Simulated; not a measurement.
Here is a calculation.

input.yaml

```yaml
crystal:
  lattice:
    - [0.0, 2.8304, 2.8304]
    - [2.8304, 0.0, 2.8304]
    - [2.8304, 2.8304, 0.0]
  atoms:
    - { symbol: As, position: [0.75, 0.75, 0.75] }
    - { symbol: Al, position: [0.0, 0.0, 0.0] }
hamiltonian:
  xc: lda
  pseudopotentials: { kind: paw }
kpoints:
  mp_grid: { grid: [6, 6, 6] }
scf:
  occupations: { method: fixed }
phonons:
  method: dfpt
  dielectric: true
  rigid_motions: translations
  qmesh: [2, 2, 2]
  temperatures: { t_max: 1000, t_step: 100 }
  qpath:
    path:
      - [[0.0, 0.0, 0.0], [0.5, 0.0, 0.5], [0.5, 0.25, 0.75], [0.375, 0.375, 0.75], [0.0, 0.0, 0.0], [0.5, 0.5, 0.5], [0.625, 0.25, 0.625], [0.5, 0.25, 0.75], [0.5, 0.5, 0.5], [0.375, 0.375, 0.75]]
      - [[0.625, 0.25, 0.625], [0.5, 0.0, 0.5]]
    npoints: 8
```

Potentials or basis: built-in PAW.

Command:

```console
$ dft run input.yaml --threads 2 --pin off --max-ram 5632MiB --backend cpu --events-out ev --progress --plain --runs-dir out
```

Problem. Estimate the electronic dielectric tensor (diagonal).

Solution. 9.55.

Problem. Estimate the Born charges (mean of the diagonal).

Solution. As -2.16; Al +2.16 e.

Problem. Predict the highest phonon frequency, LO-TO splitting left out.

Solution. 383 cm⁻¹.

Problem. Estimate the band gap on the k mesh.

Solution. 1.35 eV, indirect (least direct gap 1.85 eV).

Problem. What does it give for the static dielectric tensor (diagonal)?

Solution. 11.61.

Static dielectric tensor, electrons and zone-centre modes:
```
11.61  0.00  0.00
 0.00 11.61  0.00
 0.00  0.00 11.61
```

Caveat: the q mesh is small, so phonon branches between its points and thermal values are rough.

**Measured values to compare with.**

From a printed reference work, textbook, for a bulk crystal of AlAs: high-frequency dielectric constant 8.16.

Measured high-frequency dielectric constant of AlAs: 8.16 (a printed reference work, textbook). This calculation gives 9.55 (+17.0 %).

Run time: the LDA phonon run behind this took 70 s of wall time on 2 threads of Intel Xeon at 2.5 GHz (Skylake/Cascade Lake), with a peak memory of 0.5 GiB. The host was shared, so the time is rough. The program was a development build.
